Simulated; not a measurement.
The system is LaP.

```
La P
1.0
     0.00000    3.01250    3.01250
     3.01250    0.00000    3.01250
     3.01250    3.01250    0.00000
La P
1 1
Direct
  0.00000 0.00000 0.00000
  0.50000 0.50000 0.50000
```

Base run:

| Quantity | Value |
| --- | --- |
| Program | unnamed code |
| Functional | RPBE |
| Dispersion | D4 |
| Potentials or basis | built-in PAW |
| Cutoff | 420 eV (not typed: the program's choice for these potentials) |
| k mesh | 8 × 8 × 8 |
| Occupations | gaussian, width 0.05 eV |
| Spin | no spin polarisation |

Its results: band gap on the k mesh none (metal or under the smearing width); pressure -0.7 GPa.

Problem. The run is repeated on the same cell with these changes: dispersion from D4 to none. What comes out?

Solution. Band gap on the k mesh none (metal or under the smearing width); pressure 2.8 GPa.

Dispersion adds attraction, which lowers the pressure at fixed volume and, as a term added to the energy, leaves the levels alone.

Caveats: the PAW data sets come from PBE, with cores solved anew for the run's functional, which leaves a small shift of forces and pressure; pairwise dispersion overbinds metals, which lowers pressure and volume (some runs).

Wall-clock times with 2 atoms in the input: RPBE single point, 1.8 s; RPBE+D4 single point, 2.1 s. They ran on one thread of Intel Xeon at 2.3 GHz. Launch command: `dft run input.yaml --threads 1 --pin off --max-ram 3584MiB --backend cpu --events-out ev --progress --plain --runs-dir out`. This isn't a like-for-like benchmark. The hosts were shared, and the program was a development build.
